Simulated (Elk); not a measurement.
# Momentum density of SnTe (Fm-3m)

```
Sn Te
1.0
     0.00000    3.15085    3.15085
     3.15085    0.00000    3.15085
     3.15085    3.15085    0.00000
Sn Te
1 1
Direct
  0.00000 0.00000 0.00000
  0.50000 0.50000 0.50000
```

Level of theory, where no other is named: LDA, all-electron APW+lo in Elk 11.2.3 with local patches, scalar-relativistic. k mesh 8×8×8, Fermi-Dirac smearing of 0.027 eV, RKmax 7.5. Cell and positions are as listed in the database, not relaxed.

The momentum density of the 36 electrons in bands (cores left out) is summed up to 8 bohr⁻¹ and integrated over planes: J(p) = ∬ ρ(p) d²p⊥, in electrons a cell per bohr⁻¹, impulse approximation, no correlation correction.

What are the directional profiles (Cartesian directions)?

```json
{"p (bohr⁻¹)": "0.00", "J[100]": "12.064", "J[110]": "12.130", "J[111]": "12.009"}
{"p (bohr⁻¹)": "0.25", "J[100]": "11.289", "J[110]": "11.456", "J[111]": "11.564"}
{"p (bohr⁻¹)": "0.50", "J[100]": "9.803", "J[110]": "9.789", "J[111]": "9.807"}
{"p (bohr⁻¹)": "0.75", "J[100]": "7.655", "J[110]": "7.211", "J[111]": "7.088"}
{"p (bohr⁻¹)": "1.00", "J[100]": "5.103", "J[110]": "5.265", "J[111]": "5.315"}
{"p (bohr⁻¹)": "1.25", "J[100]": "4.731", "J[110]": "4.712", "J[111]": "4.716"}
{"p (bohr⁻¹)": "1.50", "J[100]": "4.297", "J[110]": "4.271", "J[111]": "4.262"}
{"p (bohr⁻¹)": "1.75", "J[100]": "3.788", "J[110]": "3.754", "J[111]": "3.765"}
{"p (bohr⁻¹)": "2.00", "J[100]": "3.150", "J[110]": "3.224", "J[111]": "3.220"}
{"p (bohr⁻¹)": "2.25", "J[100]": "2.644", "J[110]": "2.673", "J[111]": "2.668"}
{"p (bohr⁻¹)": "2.50", "J[100]": "2.177", "J[110]": "2.144", "J[111]": "2.156"}
{"p (bohr⁻¹)": "2.75", "J[100]": "1.748", "J[110]": "1.704", "J[111]": "1.697"}
{"p (bohr⁻¹)": "3.00", "J[100]": "1.294", "J[110]": "1.320", "J[111]": "1.317"}
{"p (bohr⁻¹)": "3.25", "J[100]": "0.984", "J[110]": "0.999", "J[111]": "1.003"}
{"p (bohr⁻¹)": "3.50", "J[100]": "0.751", "J[110]": "0.754", "J[111]": "0.751"}
{"p (bohr⁻¹)": "3.75", "J[100]": "0.564", "J[110]": "0.555", "J[111]": "0.554"}
{"p (bohr⁻¹)": "4.00", "J[100]": "0.408", "J[110]": "0.404", "J[111]": "0.405"}
```

How many electrons have |p| along the first direction under 4 bohr⁻¹, and how large is the anisotropy?

Twice the area under J[100] is 33.11 (the cutoff trims the planes, and the coarse grid in p adds an error of a per cent or so) of 36; the rest lies at higher momentum, in the tails that orthogonality to the cores and any tightly bound shells give, or beyond the cutoff. Against J[100], the largest difference is J[111] − J[100] near p = 0.75, -0.568, or -4.7 % of J(0).

Known limits: an audit marked the listed cell as up to 0.3 per cent off later refinements; rock-salt SnTe distorts to a rhombohedral form at low temperature, and its gap hangs on spin-orbit coupling; this read-out of Elk was held against a second program or published values on a few crystals only; momentum cutoff trims the tails of tight shells.

The Elk run behind this (2 atoms in its input, one SCF iteration) took 2 min on one thread of Arm Neoverse V1. Command: `OMP_NUM_THREADS=1 elk`. The host was shared, so the time is rough.
